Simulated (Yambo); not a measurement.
# HgS (F-43m) in Yambo: further runs, part 2 of 2

Yambo 5.3.0. The steps go on from the part before.

## 3. G0W0 quasiparticle levels, PBE

Input file g0w00.in:

```
gw0
dyson
el_el_corr
rim_cut
HF_and_locXC
ppa
em1d
RandQpts= 1000000
RandGvec= 50 RL
EXXRLvcs= 66 Ry
VXCRLvcs= 66 Ry
Chimod= "HARTREE"
% BndsRnXp
 1 | 113 |
%
NGsBlkXp= 12 Ry
% LongDrXp
 1 | 1 | 1 |
%
PPAPntXp= 27.21138 eV
% GbndRnge
 1 | 113 |
%
GTermKind= "BG"
DysSolver= "n"
ExtendOut
% QPkrange
 1 | 1 | 12 | 16 |
 8 | 8 | 12 | 16 |
%
```

Input file scf.in:

```
&CONTROL
  calculation = 'scf'
  prefix = 'pwscf'
  outdir = './tmp'
  pseudo_dir = './pseudo'
/
&SYSTEM
  ibrav = 0
  nat = 2
  ntyp = 2
  ecutwfc = 66
  nbnd = 20
  occupations = 'smearing'
  smearing = 'fd'
  degauss = 0.00367493
  force_symmorphic = .true.
/
&ELECTRONS
  conv_thr = 4d-10
  electron_maxstep = 120
  mixing_beta = 0.5
/
ATOMIC_SPECIES
Hg   200.5920 Hg.upf
S     32.0600 S.upf
CELL_PARAMETERS angstrom
   0.0000000000    2.9258500000    2.9258500000
   2.9258500000    0.0000000000    2.9258500000
   2.9258500000    2.9258500000    0.0000000000
ATOMIC_POSITIONS crystal
Hg     0.0000000000    0.0000000000    0.0000000000
S      0.7500000000    0.7500000000    0.7500000000
K_POINTS automatic
8 8 8 0 0 0
```

Input file nscf.in:

```
&CONTROL
  calculation = 'nscf'
  prefix = 'pwscf'
  outdir = './tmp'
  pseudo_dir = './pseudo'
/
&SYSTEM
  ibrav = 0
  nat = 2
  ntyp = 2
  ecutwfc = 66
  nbnd = 113
  occupations = 'smearing'
  smearing = 'fd'
  degauss = 0.00367493
  force_symmorphic = .true.
/
&ELECTRONS
  conv_thr = 1d-08
  diago_full_acc = .true.
  diago_thr_init = 1d-06
/
ATOMIC_SPECIES
Hg   200.5920 Hg.upf
S     32.0600 S.upf
CELL_PARAMETERS angstrom
   0.0000000000    2.9258500000    2.9258500000
   2.9258500000    0.0000000000    2.9258500000
   2.9258500000    2.9258500000    0.0000000000
ATOMIC_POSITIONS crystal
Hg     0.0000000000    0.0000000000    0.0000000000
S      0.7500000000    0.7500000000    0.7500000000
K_POINTS automatic
4 4 4 0 0 0
```

Potentials or basis: PseudoDojo 0.4.1 SR PBE standard.

Command:

```console
$ OMP_NUM_THREADS=1 pw.x -in scf.in > scf.out
$ OMP_NUM_THREADS=1 pw.x -in nscf.in > nscf.out
$ cd tmp/pwscf.save; p2y; mv SAVE ../..; cd ../..
$ OMP_NUM_THREADS=1 yambo
$ OMP_NUM_THREADS=1 yambo -F g0w00.in -J g0w00 -C g0w00_out
```

Yambo's report:

```text
[... sections 02.01 to 02.04 as in the set-up run ...]

[... 5 lines left out ...]
  [X] Bosonic    Temperature                        :  0.258606E-1   300.100    [eV K]
  [X] Finite Temperature mode                       : yes
  [X] El. density                                   :  0.51902E+24 [cm-3]
  [X] Fermi Level                                   :  8.358112 [eV]

  [X] === Gaps and Widths ===
  [X] Conduction Band Min                           :  8.358112 [eV]
  [X] Valence Band Max                              :  8.358112 [eV]
  [X] Filled Bands                                  :  11
  [X] Metallic Bands                                :  12  14
  [X] Empty Bands                                   :   15  113

  [X] === Metallic Characters ===
  [X] N of el / N of met el                         :  26.00000   4.00008
  [X] Average metallic occ.                         :  0.333340

  [WARNING] [X] Metallic system

 [03] Transferred momenta grid and indexing
 ==========================================

 IBZ Q-points                                      :   8
 BZ  Q-points                                      :   64

 K/Q-points units:
 rlu = crystal or reduced units; cc = cartesian coordinates; iku = interal k-units

 Q [1]          [rlu]:  0.000000  0.000000  0.000000
 Q [2]          [rlu]: -0.69542E-17 -0.69542E-17  0.25000
 Q [3]          [rlu]:  0.13908E-16  0.13908E-16 -0.50000
 Q [4]          [rlu]:  0.10633E-16  0.25000      0.25000
 Q [5]          [rlu]: -0.97330E-17  0.25000      0.50000
 Q [6]          [rlu]:  0.13908E-16  0.25000     -0.25000
 Q [7]          [rlu]: -0.21266E-16 -0.50000     -0.50000
 Q [8]          [rlu]:  0.250000 -0.500000 -0.250000

 [04] Coloumb potential Random Integration (RIM)
 ===============================================

  [04.01] RIM initialization
  ==========================

  * Diagonal components only detected *
[... 220 lines left out ...]
   :: Mean rel dev of PP cond     :  0.178383

  [08.02] QP properties and I/O
  =============================

  Legend (energies in eV)
  - B  : Band       - Eo  : bare energy
  - E  : QP energy  - Z   : Renormalization factor
  - So : Sc(Eo)     - S   : Sc(E)
  - dSp: Sc derivative precision

  - lXC: Local XC (Perdew, Burke & Ernzerhof(X)+Perdew, Burke & Ernzerhof(C))
  -nlXC: non-Local XC (Hartree-Fock)

  QP [eV] @ K [1] (iku):  0.000000  0.000000  0.000000
   B=12 Eo= -0.02 E= -0.37 E-Eo= -0.35 Re(Z)=0.76 Im(Z)=-0.158564E-2 nlXC= -17.8634 lXC= -16.1275 So=  1.27773
   B=13 Eo= -0.02 E= -0.37 E-Eo= -0.35 Re(Z)=0.76 Im(Z)=-0.158563E-2 nlXC= -17.8634 lXC= -16.1275 So=  1.27328
   B=14 Eo= -0.02 E= -0.36 E-Eo= -0.35 Re(Z)=0.76 Im(Z)=-0.158561E-2 nlXC= -17.8634 lXC= -16.1275 So=  1.28054
   B=15 Eo=  5.99 E=  5.85 E-Eo= -0.13 Re(Z)=0.81 Im(Z)=  0.02808 nlXC= -6.32764 lXC=-10.92141 So= -4.75767
   B=16 Eo=  5.99 E=  5.85 E-Eo= -0.14 Re(Z)=0.81 Im(Z)=  0.02804 nlXC= -6.32764 lXC=-10.92141 So= -4.76434

  QP [eV] @ K [8] (iku): -0.500000  0.250000  0.000000
   B=12 Eo= -2.84 E= -3.34 E-Eo= -0.50 Re(Z)=0.75 Im(Z)=-0.227885E-2 nlXC= -15.6136 lXC= -12.2444 So=  2.70053
   B=13 Eo= -2.34 E= -2.83 E-Eo= -0.49 Re(Z)=0.76 Im(Z)=-0.281029E-2 nlXC= -18.1689 lXC= -14.6598 So=  2.86211
   B=14 Eo=  3.80 E=  3.79 E-Eo= -0.01 Re(Z)=0.77 Im(Z)=-0.163473E-2 nlXC= -9.15592 lXC= -13.8573 So= -4.70938
   B=15 Eo=  5.29 E=  4.97 E-Eo= -0.31 Re(Z)=0.79 Im(Z)= 0.117587E-2 nlXC= -6.58703 lXC= -10.7523 So= -4.56259
   B=16 Eo=  6.74 E=  6.55 E-Eo= -0.19 Re(Z)=0.77 Im(Z)=  0.01292 nlXC= -5.45239 lXC=-10.29210 So= -5.09093

  [WR./g0w00//ndb.QP]-------------------------------------------------------------
   Lattice constants                                :  5.529055  5.529055  5.529055
   Coulomb cutoff potential                         : none
   Electronic Temperature                           :  300.1000 [K]
   Bosonic    Temperature                           :  300.1000 [K]
   Green`s function   energies                      : Perdew, Burke & Ernzerhof(X)+Perdew, Burke & Ernzerhof(C)
   wavefunctions                                    : Perdew, Burke & Ernzerhof(X)+Perdew, Burke & Ernzerhof(C)
   PPA    diel. fun.  energies                      : Perdew, Burke & Ernzerhof(X)+Perdew, Burke & Ernzerhof(C)
   wavefunctions                                    : Perdew, Burke & Ernzerhof(X)+Perdew, Burke & Ernzerhof(C)
   QP tot states                                    :  10
   GW solver                                        : Newton
   GW approximation                                 : PPA
   PPA imaginary Energy                             :  27.21138 ev
   RIM G`s                                          :   51
   RIM random pts                                   :  1000000
   dS/dw steps                                      :  2
   dS/dw step                                       :  0.100000 ev
   X G`s                                            :  283 used
   X G`s                                            :  283 disk
   X bands                                          :    1  113
   X poles                                          :  100.0000 o/o
   X e/h E range                                    : -1.000000 -1.000000 ev
   X Hxc Kernel                                     : HARTREE
   X BZ energy Double Grid                          : no
   X Optical Averaged directions                    : none
   Sc/G bands                                       :    1  113
   Sc/G damping                                     :  0.100000 ev
   Sc bands terminator                              : yes
   Sc terminator kind                               : BG
   Sc Terminator pole                               :  40.81708
   Sx RL components                                 :  3143

   QP @ state[ 1 ] K range                          :  1  1
   QP @ state[ 1 ] b range                          :  12  16
   QP @ state[ 2 ] K range                          :   8   8
   QP @ state[ 2 ] b range                          :  12  16
   GF energies kind                                 : Perdew, Burke & Ernzerhof(X)+Perdew, Burke & Ernzerhof(C)
   GF WF`s kind                                     : Perdew, Burke & Ernzerhof(X)+Perdew, Burke & Ernzerhof(C)
   Xs energies kind                                 : Perdew, Burke & Ernzerhof(X)+Perdew, Burke & Ernzerhof(C)
   Xs WF`s kind                                     : Perdew, Burke & Ernzerhof(X)+Perdew, Burke & Ernzerhof(C)
```

o-g0w00.qp:

```text
# GW solver                                       : Newton
# GW approximation                                : PPA
# PPA imaginary Energy                            :   27.2113800    [ev]
[... 41 lines left out ...]
         8                 15                 5.286684           4.972404          -0.314280          -10.75226          -6.587035          -4.562585          -4.479503          -7.190728           0.790978           0.001176          -16.84954           39.06408
         8                 16                 6.738616           6.545582          -0.193034          -10.29210          -5.452387          -5.090933          -5.032751          -8.124150           0.769869           0.012922          -25.26207           26.05535
#
```

What came out:

```
Band gap on the k mesh, mean-field level : none (metal or under the smearing width)
```

Quasiparticle terms (eV):
| k point | band | Kohn-Sham level | Vxc | Σx | Σc | Z | result |
| --- | --- | --- | --- | --- | --- | --- | --- |
| (0.000, 0.000, 0.000) | 12 | -0.02 | -16.13 | -17.86 | 1.28 | 0.76 | -0.37 |
| (0.000, 0.000, 0.000) | 13 | -0.02 | -16.13 | -17.86 | 1.27 | 0.76 | -0.37 |
| (0.000, 0.000, 0.000) | 14 | -0.02 | -16.13 | -17.86 | 1.28 | 0.76 | -0.36 |
| (0.000, 0.000, 0.000) | 15 | 5.99 | -10.92 | -6.33 | -4.76 | 0.81 | 5.85 |
| (0.000, 0.000, 0.000) | 16 | 5.99 | -10.92 | -6.33 | -4.76 | 0.81 | 5.85 |
| (0.250, -0.500, -0.250) | 12 | -2.84 | -12.24 | -15.61 | 2.70 | 0.75 | -3.34 |
| (0.250, -0.500, -0.250) | 13 | -2.34 | -14.66 | -18.17 | 2.86 | 0.76 | -2.83 |
| (0.250, -0.500, -0.250) | 14 | 3.80 | -13.86 | -9.16 | -4.71 | 0.77 | 3.79 |
| (0.250, -0.500, -0.250) | 15 | 5.29 | -10.75 | -6.59 | -4.56 | 0.79 | 4.97 |
| (0.250, -0.500, -0.250) | 16 | 6.74 | -10.29 | -5.45 | -5.09 | 0.77 | 6.55 |

Caveat: the k mesh is coarse (spacing up to 0.46 Å⁻¹), so the values aren't converged; the plasmon-pole model is rough for a metal; the ground state has no gap, which makes the many-body step unreliable; this version prints the column dSc/dw multiplied by 27.2; the terminator is approximate in this version, by hundredths of an eV. The run has no spin-orbit coupling, so splittings on Hg are missing.
